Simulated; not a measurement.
## Compressing GaIr: a fit and a missing row

GaIr, Pm-3m, a = 3.020 Å. The structure is a COD entry; whether it is the stable form wasn't checked. The program: PBEsol, PAW, 420 eV, Γ-centred 14×14×14 mesh on 2 atoms, Gaussian smearing 0.10 eV; no spin polarisation. Symmetry fixes shape and atoms, so the cell is only scaled; pressure is positive in compression.

```
V (Å³/atom) P (GPa)
     12.939    17.62
     13.352        ?
     13.765    -0.01
     14.178    -6.72
     14.591   -12.31
```

Question: Take V0 = 13.765 Å³/atom, count pressures from its P0 = -0.01 GPa, fit the third-order Birch–Murnaghan form to the other rows, and predict the missing pressure.

Answer: With the Eulerian strain f = ½[(V0/V)^(2/3) − 1] and y = (P − P0)/[3f(1 + 2f)^(5/2)], the form is the line y = B0 + 1.5 B0 (B0′ − 4) f. Rows (f, y): 0.02106, 251.7; -0.00976, 240.7; -0.01905, 237.2. Means f = -0.002583, y = 243.20; Σ(Δf)² = 0.0008817, ΣΔfΔy = 0.3177; the slope is their ratio. y = 244.1 + 360.4 f GPa, so B0 = 244.1 GPa and B0′ = 4 + 2 × (360.4)/(3 × 244.1) = 4.98. At V = 13.352, f = 0.01026, y = 247.80 and P = 8.01 GPa. The run gave 8.03 GPa, so the fit is 0.02 GPa too low, a small miss on the scale of the series.

Spin–orbit coupling is left out, which can shift energies with elements as heavy as these.

Wall time of the runs with 2 atoms in the input, where recorded: PBEsol single point (4 runs), 3 to 3.6 s each; PBEsol cell relaxation, 21 s. They ran on one thread of Arm Neoverse V1. Launch command: `dft run input.yaml --threads 1 --pin off --max-ram 2560MiB --backend cpu --events-out ev --progress --plain --runs-dir out`. This isn't a like-for-like benchmark. The hosts were shared, and the program was a development build.
